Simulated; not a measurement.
The system is LaC2.

```xyz
3
Lattice="-1.9670 1.9670 3.2860 1.9670 -1.9670 3.2860 1.9670 1.9670 -3.2860" Properties=species:S:1:pos:R:3 pbc="T T T"
La    0.0000    0.0000    0.0000
C     0.0000    0.0000    3.9235
C     0.0000    0.0000    2.6485
```

* Program: an electronic-structure code
* Task: relaxation of cell and atoms
* Functional: PBEsol
* Potentials or basis: JTH PAW
* Cutoff: 840 eV (not typed: the program's choice for these potentials)
* k mesh: 10 × 10 × 10
* Occupations: fermi-dirac, width 0.05 eV
* Spin: no spin polarisation

At the start: volume 16.95 Å³/atom.

**Question.** How do energy, volume and symmetry change on relaxing?

**Answer.** It ends after 5 steps and the volume is 16.54 Å³/atom (-2.4 %); space group I4/mmm (No. 139, to 0.05 Å).

Step by step:
```tsv
step	energy change (eV)	largest force (eV/Å)	volume (Å³)
1	0.0000	1.3654	50.86
2	-0.0233	0.1535	49.70
3	-0.0236	0.0137	49.60
4	-0.0236	0.0008	49.61
5	-0.0233	0.0005	49.61
```

Final structure:
```
La C
1.0
    -1.94786    1.94786    3.26906
     1.94786   -1.94786    3.26906
     1.94786    1.94786   -3.26906
La C
1 2
Direct
  0.00000 0.00000 0.00000
  0.59905 0.59905 0.00000
  0.40095 0.40095 0.00000
```

Caveat: the plane-wave basis is chosen anew once the cell has moved, so the energies of steps on either side of that aren't comparable.

Timing: the PBEsol cell relaxation behind this (3 atoms in its input) took 36 s of wall time on 2 threads of Arm Neoverse V2, with a peak memory of 0.63 GiB. Command: `dft run input.yaml --threads 2 --pin off --max-ram 5632MiB --backend cpu --events-out ev --progress --plain --runs-dir out`. The host was shared, so the time is rough. The program was a development build.
